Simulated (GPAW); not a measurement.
Here is a GPAW 26.7.0 calculation.

File run.py:

```python
from ase import Atoms
from ase.eos import EquationOfState
from ase.io import Trajectory
from ase.units import GPa
from gpaw import GPAW, PW

atoms = Atoms(['Pt', 'Sn', 'Sn'],
              cell=[[0.0, 3.2125, 3.2125],
                    [3.2125, 0.0, 3.2125],
                    [3.2125, 3.2125, 0.0]],
              scaled_positions=[[0.0, 0.0, 0.0],
                                [0.75, 0.75, 0.75],
                                [0.25, 0.25, 0.25]],
              pbc=True)

traj = Trajectory('eos.traj', 'w')
volumes, energies = [], []
for x in [0.94, 0.96, 0.98, 1.0, 1.02, 1.04, 1.06]:
    a = atoms.copy()
    a.set_cell(atoms.cell * x**(1 / 3), scale_atoms=True)
    calc = GPAW(mode=PW(600),
                xc='MGGA_X_R2SCAN+MGGA_C_R2SCAN',
                kpts={'size': (7, 7, 7), 'gamma': True},
                occupations={'name': 'fermi-dirac', 'width': 0.05},
                nbands=36,
                convergence={'density': 1e-05, 'energy': 1e-05},
                maxiter=150,
                txt=f'eos-{x:.2f}.txt')
    a.calc = calc
    energies.append(a.get_potential_energy(force_consistent=True))
    volumes.append(a.get_volume())
    p = -a.get_stress()[:3].mean() / GPa
    calc.write(f'eos-{x:.2f}.gpw')
    traj.write(a)
    print(f'{x:.2f} {volumes[-1]:10.4f} A^3 {energies[-1]:14.6f} eV {p:9.3f} GPa', flush=True)

v0, e0, B = EquationOfState(volumes, energies, eos='birchmurnaghan').fit()
print(f'V0 = {v0:.4f} A^3, E0 = {e0:.6f} eV, B0 = {B / GPa:.2f} GPa')
```

Potentials or basis: GPAW PAW data sets (gpaw-data 1.2.1), pw.

Launch:

```sh
$ OMP_NUM_THREADS=1 python run.py
```

(1) Estimate the equilibrium volume.

(2) What does it give for the bulk modulus?

Results:

(1) 22.77 Å³/atom (rough: see the caveat).

(2) 108 GPa (rough).

Caveat: the PAW data sets were made with another functional, which shifts forces and pressure a little.

Time and hardware: the r2SCAN equation of state behind this (3 atoms in its input) took 13 min of wall time on one thread of Arm Neoverse V2. The host was shared, so the time is rough.
